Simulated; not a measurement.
**SiMo3 (Pm-3n), a vibration from a frozen displacement**

Method: DFT PBE, scalar-relativistic, plane waves, PAW. Cutoff 420 eV, Γ-centred 8×8×8 k-points, Gaussian smearing of 0.15 eV. No spin polarisation. Energies are free energies at this smearing, counted from the undisturbed cell; pressure is positive in compression.

Zero of the scan (relaxed at this level; it needn't be the usual structure):

```
Si Mo
1.0
     4.90645    0.00000    0.00000
     0.00000    4.90645    0.00000
     0.00000    0.00000    4.90645
Si Mo
2 6
Direct
  0.00000 0.00000 0.00000
  0.50000 0.50000 0.50000
  0.25000 0.00000 0.50000
  0.50000 0.75000 0.00000
  0.75000 0.00000 0.50000
  0.50000 0.25000 0.00000
  0.00000 0.50000 0.75000
  0.00000 0.50000 0.25000
```

Every Si atom is moved by x along the Cartesian unit vector (0.577, 0.577, 0.577); the cell and all other atoms stay fixed. The cell's volume is 118.11 Å³; the moved atoms weigh 56.170 u together and the others 575.700 u. Some rows repeat others by symmetry and weren't run.

```csv
x (Å),ΔE (meV/cell),total force on the moved atoms along the move (eV/Å),pressure (GPa)
-0.2000,348.87,3.5479,1.6857
-0.1750,266.04,3.0803,1.2953
-0.1500,194.77,2.6223,0.9575
-0.1250,134.85,2.1723,0.6720
-0.1000,86.09,1.7293,0.4386
-0.0750,48.33,1.2921,0.2572
-0.0500,21.45,0.8591,0.1277
-0.0250,5.36,0.4289,0.0501
0.0000,0.00,0.0000,0.0242
0.0250,5.36,-0.4289,0.0501
0.0500,21.45,-0.8591,0.1277
0.0750,48.33,-1.2921,0.2572
0.1000,86.09,-1.7293,0.4386
0.1250,134.85,-2.1723,0.6720
0.1500,194.77,-2.6223,0.9575
0.1750,266.04,-3.0803,1.2953
0.2000,348.87,-3.5479,1.6857
```

What frequency belongs to this motion?

The force constant is k = −dF/dx = 17.154 eV/Å², from the parabola through x = -0.0250, 0 and 0.0250. In every cell the moved atoms swing against the rest, so the mass is μ = m₁m₂/(m₁ + m₂) = 51.177 u, and ν̃ = 521.5 cm⁻¹ × √(|k|/μ) = 302 cm⁻¹. The pattern needn't be a normal mode: ν̃² is then a weighted mean of the squared nonzero frequencies at the zone centre of this cell, so it lies between the lowest and the highest of them.

How far does the harmonic law reach?

At x = -0.200 Å, kx²/2 = 343.08 meV against the computed 348.87 meV (+1.7 %): the well is still close to harmonic there.

The pressure changes with x². What does that say about the frequency under compression?

With E = k(V)x²/2, k ∝ V^(−2γ) and x scaling with the cell as V^(1/3), P − P0 = −∂E/∂V = (2γ − 2/3) ΔE/V. At x = 0.0500 Å, V(P − P0) = 118.11 × 0.10352 / 160.2 eV = 76.32 meV and ΔE = 21.45 meV, so γ = 1/3 + V(P − P0)/(2ΔE) = 2.11. This is the Grüneisen parameter of the motion under uniform scaling of the cell: shrinking the cell evenly by 1 % in volume raises the frequency by about 2.11 %.

In a metal these slopes depend on the k mesh and the smearing.

Cost: 9 runs of about 11 core-minutes in all, on AMD EPYC (Zen 3) (shared hosts).